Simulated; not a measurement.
## Contact densities of MgSe against volume

```yaml
crystal:
  lattice:
    - [4.22147, 0.00000, 0.00000]
    - [-2.11073, 3.65590, 0.00000]
    - [0.00000, 0.00000, 6.81672]
  atoms:
    - { symbol: Mg, position: [0.66667, 0.33333, 0.49831] }
    - { symbol: Mg, position: [0.33333, 0.66667, 0.99831] }
    - { symbol: Se, position: [0.66667, 0.33333, 0.87669] }
    - { symbol: Se, position: [0.33333, 0.66667, 0.37669] }
```

Atom numbers follow the list: Mg1, Mg2, Se3, Se4.

Structure from Materials Project entry mp-1018040 (possibly hypothetical), not relaxed further.

Theory: DFT, PBEsol, all-electron PAW with datasets made for the crystal, scalar-relativistic.

Numerical set-up: a Γ-centred 7×7×4 k mesh, Fermi–Dirac smearing of 0.01 eV, cutoff 160 eV (chosen by the program for this cell), no spin polarisation.

The contact density is the mean electron density over the nuclear volume; its changes follow the s electrons' response to bonding and compression. Changes below are taken from the unscaled cell, where it is 7768.04 e/Å³ at Mg1, 262452 e/Å³ at Se3.

| V/V(cell) | P (GPa) | Δρ(0) Mg1 (e/Å³) | Δρ(0) Se3 (e/Å³) | Vzz Mg1 (10²¹ V/m²) | Vzz Se3 (10²¹ V/m²) |
| --- | --- | --- | --- | --- | --- |
| 0.9400 | 3.0 | 0.19 | -1.19 | 0.09 | -0.03 |
| 0.9600 | 1.8 | 0.12 | -0.80 | 0.08 | -0.05 |
| 0.9800 | 0.7 | 0.06 | -0.39 | 0.08 | -0.07 |
| 0.9900 | 0.2 | 0.03 | ? | 0.08 | -0.07 |
| 1.0000 | -0.3 | 0.00 | 0.00 | 0.08 | -0.08 |
| 1.0100 | -0.7 | -0.03 | ? | 0.08 | -0.09 |
| 1.0200 | -1.2 | -0.05 | 0.40 | 0.08 | -0.10 |
| 1.0400 | -1.9 | -0.11 | 0.81 | 0.08 | -0.11 |
| 1.0600 | -2.7 | -0.15 | ? | 0.08 | -0.12 |

What belongs in the row "1.0100", column "Δρ(0) Se3 (e/Å³)"?

0.20.

Give the missing entry: row "1.0600", column "Δρ(0) Se3 (e/Å³)".

1.21.

Give the missing entry: row "0.9900", column "Δρ(0) Se3 (e/Å³)".

-0.20.

The datasets are made afresh for each cell, so very small changes are uncertain.

Run times: 9 timed runs behind this (inputs of 4 atoms) took 9.8 to 30 s of wall time each (median 11 s), on one thread of Arm Neoverse V1. Launch command: `dft run input.yaml --threads 1 --pin off --max-ram 6144MiB --backend cpu --events-out ev --progress --plain --runs-dir out`. The hosts were shared with other jobs. The program was a development build.
